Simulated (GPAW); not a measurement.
The system is SnS2 (Berndtite-2T).

```
Sn S
1.0
     3.63900    0.00000    0.00000
    -1.81950    3.15147    0.00000
     0.00000    0.00000    5.86800
Sn S
1 2
Cartesian
  0.0000 0.0000 0.0000
  1.8195 1.0505 4.4010
  0.0000 2.1010 1.4670
```

Base run:

* Program: GPAW 26.7.0
* Functional: PBE
* Potentials or basis: GPAW PAW data sets (gpaw-data 1.2.1)
* Cutoff: 600 eV
* Basis: pw
* k mesh: 8 × 8 × 5
* Occupations: gaussian, width 0.012 eV
* Spin: no spin polarisation

Its results: band gap on the k mesh 1.47 eV, indirect (least direct gap 1.96 eV); pressure 4.0 GPa; largest force 0.216 eV/Å.

Question: The run is repeated on the same cell with these changes: functional from PBE to r2SCAN; occupations from gaussian, width 0.012 eV to fermi-dirac, width 0.05 eV. What comes out?

Answer: Band gap on the k mesh 1.79 eV, indirect (least direct gap 2.29 eV); pressure 1.9 GPa; largest force 0.030 eV/Å.

Caveats: spin-orbit coupling is left out, which moves the levels of the heavy elements; an odd mesh through Γ misses points on the zone boundary, where band edges often lie (some runs); this functional lacks dispersion, which binds the layers, so the pressure and a relaxed spacing across them are unreliable (some runs); the PAW data sets were made with another functional, which shifts forces and pressure a little (some runs).

Wall-clock times with 3 atoms in the input: PBE single point, 36 s; r2SCAN band structure, 4.3 min. They ran on one thread of Arm Neoverse V2. The times give a sense of scale, and aren't a controlled comparison. The hosts were shared with other jobs.
